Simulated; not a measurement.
**Compressing Li₃Sb: a fit and a missing row**

Li₃Sb, Fm-3m, a = 6.381 Å. The structure is a COD entry; whether it is the stable form wasn't checked. The program: LDA, PAW, 420 eV, Γ-centred 8×8×8 mesh on 4 atoms, Gaussian smearing 0.02 eV; no spin polarisation. Symmetry fixes shape and atoms, so the cell is only scaled; pressure is positive in compression.

| V (Å³/atom) | P (GPa) |
| --- | --- |
| 14.288 | 6.05 |
| 14.776 | 4.18 |
| 15.263 | ? |
| 15.750 | 1.19 |
| 16.237 | 0.00 |
| 16.724 | -1.04 |
| 17.211 | -1.93 |
| 17.861 | -2.94 |

Problem. Take V0 = 16.237 Å³/atom, fit the third-order Birch–Murnaghan form to the other rows, and predict the missing pressure.

Solution. With the Eulerian strain f = ½[(V0/V)^(2/3) − 1] and y = P/[3f(1 + 2f)^(5/2)], the form is the line y = B0 + 1.5 B0 (B0′ − 4) f. Rows (f, y): 0.04449, 36.6; 0.03244, 36.7; 0.01025, 36.8; -0.00975, 37.3; -0.01905, 37.2; -0.03079, 37.3. Means f = 0.004598, y = 36.983; Σ(Δf)² = 0.004416, ΣΔfΔy = -0.04509; the slope is their ratio. y = 37.03 − 10.21 f GPa, so B0 = 37.0 GPa and B0′ = 4 + 2 × (-10.21)/(3 × 37.03) = 3.82. At V = 15.263, f = 0.02105, y = 36.82 and P = 2.58 GPa. The run gave 2.58 GPa, the same to the digits shown.

Wall-clock times with 4 atoms in the input, where recorded: LDA single point (7 runs), 5.3 to 8.5 s each; LDA cell relaxation, 16 s. They ran on one thread of AMD EPYC (Zen 3) or Intel Xeon at 2.5 GHz (Skylake/Cascade Lake). Each time covers all that its run computed. The hosts were shared, and the program was a development build.
